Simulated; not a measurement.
Here is a calculation.

Contents of input.yaml:

```yaml
crystal:
  lattice:
    - [0.0, 2.179, 2.179]
    - [2.179, 0.0, 2.179]
    - [2.179, 2.179, 0.0]
  atoms:
    - { symbol: Si, position: [0.0, 0.0, 0.0] }
    - { symbol: C, position: [0.75, 0.75, 0.75] }
hamiltonian:
  xc: lda
  pseudopotentials: { kind: paw }
kpoints:
  mp_grid: { grid: [7, 7, 7] }
scf:
  occupations: { method: fixed }
phonons:
  method: dfpt
  dielectric: true
  rigid_motions: translations
  qmesh: [2, 2, 2]
  temperatures: { t_max: 1000, t_step: 100 }
  qpath:
    path:
      - [[0.0, 0.0, 0.0], [0.5, 0.0, 0.5], [0.5, 0.25, 0.75], [0.375, 0.375, 0.75], [0.0, 0.0, 0.0], [0.5, 0.5, 0.5], [0.625, 0.25, 0.625], [0.5, 0.25, 0.75], [0.5, 0.5, 0.5], [0.375, 0.375, 0.75]]
      - [[0.625, 0.25, 0.625], [0.5, 0.0, 0.5]]
    npoints: 8
```

Potentials or basis: built-in PAW.

Launch:

```console
$ dft run input.yaml --threads 2 --pin off --max-ram 5632MiB --backend cpu --events-out ev --progress --plain --runs-dir out
```

(1) What does it give for the electronic dielectric tensor (diagonal)?

(2) Estimate the Born charges (mean of the diagonal).

(3) Estimate the band gap on the k mesh.

(4) Estimate the static dielectric tensor (diagonal).

Results:

(1) 6.98.

(2) Si +2.72; C -2.72 e.

(3) 1.55 eV, indirect (least direct gap 4.64 eV).

(4) 10.41.

Caveat: odd divisions of the mesh miss points on the zone boundary, where band edges often lie, so the gap on the mesh can be too wide; the q mesh is small, so phonon branches between its points and thermal values are rough.

**Experimental background.**

“Infrared properties of SiC particles”, 1999, arxiv:astro-ph/9903031 quotes, for a bulk crystal of SiC: high-frequency dielectric constant 6.49.

The gap isn't set beside the measured one, since this odd mesh misses points on the zone boundary. Measured high-frequency dielectric constant of SiC: 6.49 (quoted in “Infrared properties of SiC particles”, 1999, arxiv:astro-ph/9903031). This calculation gives 6.98 (+7.5 %).

The LDA phonon run behind this took 39 s of wall time on 2 threads of Intel Xeon at 2.7 GHz, with a peak memory of 0.49 GiB. The host was shared, and the program was a development build.
